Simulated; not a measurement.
Calculated ²³Na NMR of the central transition for NaSrPO₄

Cell: a computed structure from the Materials Project (it need not be an observed phase), atoms as given.

```
Na Sr P O
1.0
     7.11679    0.00000    0.00000
     0.00000    5.50831    0.00000
     0.00000    0.00000    9.77444
Na Sr P O
4 4 4 16
Direct
  0.17457 0.25000 0.42889
  0.82543 0.75000 0.57111
  0.32543 0.75000 0.92889
  0.67457 0.25000 0.07111
  0.49092 0.25000 0.69846
  0.50908 0.75000 0.30154
  0.00908 0.75000 0.19846
  0.99092 0.25000 0.80154
  0.23039 0.25000 0.07913
  0.76961 0.75000 0.92087
  0.26961 0.75000 0.57913
  0.73039 0.25000 0.42087
  0.30355 0.48165 0.15238
  0.69645 0.51835 0.84762
  0.19645 0.51835 0.65238
  0.69645 0.98165 0.84762
  0.80355 0.48165 0.34763
  0.30355 0.01835 0.15238
  0.80355 0.01835 0.34763
  0.19645 0.98165 0.65238
  0.01156 0.25000 0.07762
  0.98844 0.75000 0.92238
  0.48844 0.75000 0.57762
  0.51156 0.25000 0.42238
  0.80508 0.25000 0.57171
  0.19492 0.75000 0.42829
  0.69492 0.75000 0.07171
  0.30508 0.25000 0.92829
```

Sites (sets of like atoms) are named by element and the number of their first atom in this list.

The numbers come from a DFT calculation (r2SCAN, plane waves and PAW, scalar-relativistic, 500 eV cutoff, Γ-centred 3×4×2 k-points, Fermi–Dirac smearing 0.02 eV).

²³Na has I = 3/2 and Q = 104.0 mb (Pyykkö 2018); at 21.1 T its Larmor frequency is ν₀ = 237.8 MHz. Only the quadrupole interaction is simulated: positions count from each site's isotropic chemical shift, and J coupling is left out, as are shift anisotropy and dipolar coupling, which fast spinning averages.

Simulated pattern of one Na site (fast magic-angle spinning, Gaussian broadening 0.02 kHz):

(offset (kHz), height): (-0.3395, 0), (-0.3304, 1), (-0.3213, 4), (-0.3121, 8), (-0.3030, 9), (-0.2938, 10), (-0.2847, 14), (-0.2756, 20), (-0.2664, 24), (-0.2573, 25), (-0.2482, 26), (-0.2390, 28), (-0.2299, 29), (-0.2207, 31), (-0.2116, 33), (-0.2025, 36), (-0.1933, 41), (-0.1842, 57), (-0.1750, 85), (-0.1659, 100), (-0.1568, 92), (-0.1476, 85), (-0.1385, 86), (-0.1293, 91), (-0.1202, 90), (-0.1111, 79), (-0.1019, 67), (-0.0928, 59), (-0.0836, 54), (-0.0745, 50), (-0.0654, 47), (-0.0562, 44), (-0.0471, 42), (-0.0379, 40), (-0.0288, 38), (-0.0197, 35), (-0.0105, 28), (-0.0014, 14), (0.0078, 3), (0.0169, 0)

Problem. Which |C_Q| and η does the pattern imply?

Solution. The pattern spans 0.318 kHz before broadening and its centre of gravity is at -0.138 kHz, which fixes P_Q; the places of the horns and steps fix η. That gives P_Q = 1.15 MHz, |C_Q| = 1.06 MHz and η = 0.70. The sign of C_Q can't be read from the pattern.

The largest force is 0.6 eV/Å, so the atoms aren't at the calculated equilibrium and relaxing them would move these values.

Timing: the run behind this (28 atoms in its input) took 2.1 min of wall time on one thread of Intel Xeon Platinum 8259CL (Skylake/Cascade Lake), with a peak memory of 1.6 GiB. Command: `dft run input.yaml --threads 1 --pin off --max-ram 2560MiB --backend cpu --events-out ev --progress --plain --runs-dir out`. The host was shared, so the time is rough. The program was a development build.
